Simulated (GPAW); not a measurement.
Here is a GPAW 26.7.0 calculation.

The input run.py:

```python
from ase import Atoms
from ase.dft.bandgap import bandgap
from ase.io import write
from ase.units import GPa
from gpaw import GPAW, PW, setup_paths

setup_paths.insert(0, '.')

atoms = Atoms(['Pb', 'Hf', 'O', 'O', 'O'],
              cell=[[4.155481, 0.0, 0.0],
                    [0.0, 4.155481, 0.0],
                    [0.0, 0.0, 4.155481]],
              scaled_positions=[[0.0, 0.0, 0.0],
                                [0.5, 0.5, 0.5],
                                [0.5, 0.5, 0.0],
                                [0.5, 0.0, 0.5],
                                [0.0, 0.5, 0.5]],
              pbc=True)

calc = GPAW(mode=PW(800),
            xc='PBEsol',
            kpts={'size': (7, 7, 7), 'gamma': True},
            occupations={'name': 'fermi-dirac', 'width': 0.05},
            setups={'Hf': ':d,3.0'},
            nbands=38,
            convergence={'density': 1e-05, 'energy': 1e-05},
            maxiter=150,
            txt='gpaw.txt')
atoms.calc = calc
energy = atoms.get_potential_energy()
forces = atoms.get_forces()
stress = atoms.get_stress()
calc.write('gs.gpw')
write('result.traj', atoms)
print(f'Energy: {energy:.6f} eV')
print('Forces (eV/A):')
print(forces.round(4))
print('Stress (GPa):', (stress / GPa).round(3))
print('Fermi level:', round(calc.get_fermi_level(), 4), 'eV')
print(f'Gap: {bandgap(calc)[0]:.4f} eV, direct: {bandgap(calc, direct=True)[0]:.4f} eV')

path = atoms.cell.bandpath('GXMGRX,MR', npoints=100, eps=1e-4)
bs_calc = calc.fixed_density(kpts=path, symmetry='off', nbands=56,
                             convergence={'bands': 'CBM+6.0', 'eigenstates': 1e-6}, txt='bands.txt')
bs = bs_calc.band_structure()
bs.write('bs.json')
print(f'Gap on the path: {bandgap(bs_calc)[0]:.4f} eV')
```

Potentials or basis: PAW data sets generated in the run's folder for this functional, pw.

Run with:

```sh
$ gpaw-setup -f PBEsol Hf O Pb
$ OMP_NUM_THREADS=1 python run.py
```

(1) What does it give for the pressure?

(2) What does it give for the band gap along the path?

Results:

(1) -0.3 GPa.

(2) 2.27 eV, indirect (least direct gap 2.32 eV).

Caveat: spin-orbit coupling is left out, which moves the levels of the heavy elements.

Run time: the PBEsol+U band structure behind this (5 atoms in its input) took 3.8 min of wall time on one thread of Arm Neoverse V2. The host was shared, so the time is rough.
